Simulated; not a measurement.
## LiAg: what changed settings do

All trials start from this input:

```yaml
crystal:
  lattice:
    - [3.12274033, 0.0, 0.0]
    - [0.0, 3.12274033, 0.0]
    - [0.0, 0.0, 3.12274033]
  atoms:
    - { symbol: Li, position: [0.5, 0.5, 0.5] }
    - { symbol: Ag, position: [0.0, 0.0, 0.0] }
basis:
  ecutwfc: 420
kpoints:
  mp_grid: { grid: [6, 6, 6] }
hamiltonian:
  xc: pbe
scf:
  occupations: { method: gaussian, width: 0.1 }
output:
  forces: true
  stress: true
  eigenvalues: true
```

Command:

```bash
dft run input.yaml --threads 1 --pin off --max-ram 1331MiB --backend cpu --events-out ev --progress --plain --runs-dir out
```

The run converges in 6 SCF iterations on 20 irreducible k-points: pressure 3.16 GPa, no gap.

Settings here are deliberately varied, not converged. Each trial's input is given as a difference from the reference's; energies are extrapolated to zero smearing where there is one, and pressure is positive in compression.

Trial 1:

```diff
 scf:
-  occupations: { method: gaussian, width: 0.1 }
+  occupations: { method: fermi_dirac, width: 0.49 }
```

The run converges in 6 SCF iterations on 20 irreducible k-points: energy 3.83 meV per atom below the reference (the smearing is far too wide for the extrapolation to zero width), pressure 2.93 GPa, no gap.

Trial 2:

```diff
 kpoints:
-  mp_grid: { grid: [6, 6, 6] }
+  mp_grid: { kspacing: 0.52 }
 scf:
+  eigensolver: { kind: davidson }
+  max_iter: 80
+  convergence: { dr2_threshold: "1e-10 eV" }
 output:
+  dos: { projected: true }
```

The run converges in 7 SCF iterations on 10 irreducible k-points: energy 71.9 meV per atom above the reference, pressure 3.84 GPa, no gap.

Trial 3:

```diff
 basis:
-  ecutwfc: 420
+  ecutwfc: 440
+  xc_grid: 4
 scf:
+  convergence: { dr2_threshold: "1e-8 eV" }
```

The run converges in 6 SCF iterations on 20 irreducible k-points: energy 0.29 meV per atom below the reference, pressure 3.17 GPa, no gap. It warns that the SCF threshold is loose for the stress.

Trial 4 (origin moved):

```diff
 crystal:
   atoms:
-    - { symbol: Li, position: [0.5, 0.5, 0.5] }
-    - { symbol: Ag, position: [0.0, 0.0, 0.0] }
+    - { symbol: Li, position: [1.185, 1.331, 0.577] }
+    - { symbol: Ag, position: [0.685, 0.831, 0.077] }
 hamiltonian:
-  xc: pbe
+  xc: lda
```

The run converges in 6 SCF iterations on 20 irreducible k-points: pressure -2.87 GPa, no gap.

Trial 5:

```diff
 basis:
-  ecutwfc: 420
+  ecutwfc: "8 Ha"
 output:
+  optics: { e_range: [0, 10], sigma: 0.2 }
```

The run converges in 7 SCF iterations on 20 irreducible k-points: energy 2.62 eV per atom above the reference, pressure 5.33 GPa (unreliable at so low a cutoff), no gap. It warns that the cutoff lies under the recommended one, 420 eV for these potentials; that optics were asked on partly filled bands.

Trial 6:

```diff
 kpoints:
-  mp_grid: { grid: [6, 6, 6] }
+  mp_grid: { kspacing: 1.3 }
+accuracy: medium
```

The run converges in 6 SCF iterations on 4 irreducible k-points: energy 581 meV per atom above the reference, pressure 11.99 GPa, no gap.

Trial 7:

```diff
-basis:
-  ecutwfc: 420
+basis: {}
 hamiltonian:
+  hubbard: { sites: [{ species: Ag, l: d, u_eff: 6.8 }] }
```

The run converges in 7 SCF iterations on 20 irreducible k-points: pressure 4.35 GPa, no gap. It warns that the count of filled bands differs between k-points. Under a U the state reached may not be the lowest.

Trial 8:

```diff
 crystal:
   atoms:
-    - { symbol: Li, position: [0.5, 0.5, 0.5] }
+    - { symbol: Li, position: [0.5, 0.5, 0.5], spin: 1.0 }
 kpoints:
-  mp_grid: { grid: [6, 6, 6] }
+  mp_grid: { kspacing: 1.4 }
 scf:
+  lower_state_search: "off"
+  n_extra_bands: 12
+  mixing: { algorithm: linear }
+  initial_density: { chi_scale: 0, normalization: atom }
+  max_iter: 93
 output:
+  populations: true
+magnetization:
+  spin_polarized: true
```

The program refuses the input:

```text
Error: YAML parse error: error: line 19 column 24: unknown variant `linear`, expected one of auto, anderson, broyden, msr1
```

Next try, with these keys changed back:

```diff
 scf:
-  mixing: { algorithm: linear }
-  initial_density: { chi_scale: 0, normalization: atom }
```

The run converges in 14 SCF iterations on 4 irreducible k-points: energy 573 meV per atom above the reference, pressure 11.96 GPa, no gap, cell moment 0.25 μB.

Wall-clock times with 2 atoms in the input, where recorded: PBE single point (7 runs), 1.2 to 16 s each; LDA single point, 2.2 s; PBE+U single point, 3.4 s. They ran on one thread (processor not recorded). This isn't a like-for-like benchmark. The program was a development build.
